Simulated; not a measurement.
# TiB2: a single-point run

The task is a single-point run on TiB2. The structure is shown as the input types it.

Program: an electronic-structure code. Level of theory: Kohn-Sham DFT, with the functional, basis and potentials that each input names (as first typed). These are calculated values, not measurements.

2 further runs of the same task are left out: 1 that didn't finish, 1 set aside as unsound or not needed.

## Step 1: Starting point

It takes space group Cmmm (No. 65, orthorhombic). The conventional cell has a = 3.026 Å, b = 5.241 Å, c = 3.229 Å, α = 90.00°, β = 90.00°, γ = 90.00°. Ti (site symmetry mmm) is surrounded by 12 B at 2.33 to 2.48 Å. B (site symmetry m2m) is surrounded by 1 B at 1.48 Å.

Coordinates:

```
Ti B
1.0
     3.02593    0.00000    0.00000
    -1.51296    2.62053    0.00000
     0.00000    0.00000    3.22877
Ti B
1 2
Direct
  0.00000 0.00000 0.00000
  0.28333 0.64167 0.50000
  0.71667 0.35833 0.50000
```

## Step 2: The run

input.yaml

```yaml
crystal:
  lattice:
    - [3.0259273119, 0.0, 0.0]
    - [-1.5129636559, 2.6205299221, 0.0]
    - [0.0, 0.0, 3.22876771]
  atoms:
    - { symbol: Ti, position: [0.0, 0.0, 0.0] }
    - { symbol: B, position: [0.2833333333, 0.6416666667, 0.5] }
    - { symbol: B, position: [0.7166666667, 0.3583333333, 0.5] }
kpoints:
  mp_grid: { grid: [10, 10, 9] }
scf:
  occupations: { method: fermi_dirac, width: 0.05 }
  max_iter: 50
hamiltonian:
  xc: pbe
  pseudopotentials: { kind: all_electron, lapw: { basis_error: 0.001 } }
  hubbard: { sites: [{ species: Ti, l: d, u_eff: 20.0 }] }
output:
  forces: true
  stress: true
  eigenvalues: true
  populations: true
```

Started as:

```
$ dft run input.yaml --threads 1 --pin off --max-ram 3072MiB --backend cpu --events-out ev --progress --plain --runs-dir out
```

Q: Will this input give a usable result? If not, why, and what should change?

The program finished normally, with warnings (filled band counts differ across k points). It gives a pressure of 86 GPa and a largest force of 5.1 eV/Å, which is large; a structure far from rest gives such values too, whatever the setting.

In the input, hamiltonian.hubbard.sites is [{species: Ti, l: d, u_eff: 20.0}]. The U is far outside the few eV that correlated shells need; it reshapes the shell's occupations.

To check: delete hamiltonian.hubbard.sites.

Of two timed runs behind this (inputs of 3 atoms), the shorter took 29 s of wall time and the longer 62 s, on one thread of Arm Neoverse V2. The hosts were shared, and the program was a development build.
